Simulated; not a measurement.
Runs of the program on TiAl. Symmetry: Pm-3m, No. 221, cubic system. Conventional cell: a = 3.179 Å, b = 3.179 Å, c = 3.179 Å, α = 90.00°, β = 90.00°, γ = 90.00°. Ti (site symmetry m-3m) is surrounded by 8 Al at 2.75 Å. Al (site symmetry m-3m) is surrounded by 8 Ti at 2.75 Å. The cell comes from a database or a generator and needn't be the stable form of this composition.

```tsv
task	level	cutoff (eV)	pressure (GPa)	V0 of scaled cells (Å³/atom)	B0 (GPa)
equation of state	LDA	-	-	15.25	(b)
equation of state	r2SCAN	-	-	(a)	120
equation of state	PBEsol	-	-	15.73	118
band structure	PBEsol	205	-2.4	-	-
band structure	PBE	205	0.8	-	-
band structure	LDA	205	(c)	-	-
```

Alike in all rows: potentials or basis all-electron LAPW, scalar-relativistic; no spin polarisation; cell as given; k mesh 8 × 8 × 8; smearing fermi-dirac 0.05 eV; basis error allowed 0.001 eV/atom.

Question: Fill in the values left out.

Answer: (a) 15.98; (b) 125; (c) -5.8.

Time and hardware: 6 timed runs behind this (inputs of 2 atoms) needed 18 s to 2.4 min of wall time each (median 59 s), on one thread of Intel Xeon at 2.5 GHz (Skylake/Cascade Lake). The hosts were shared with other jobs. The program was a development build.
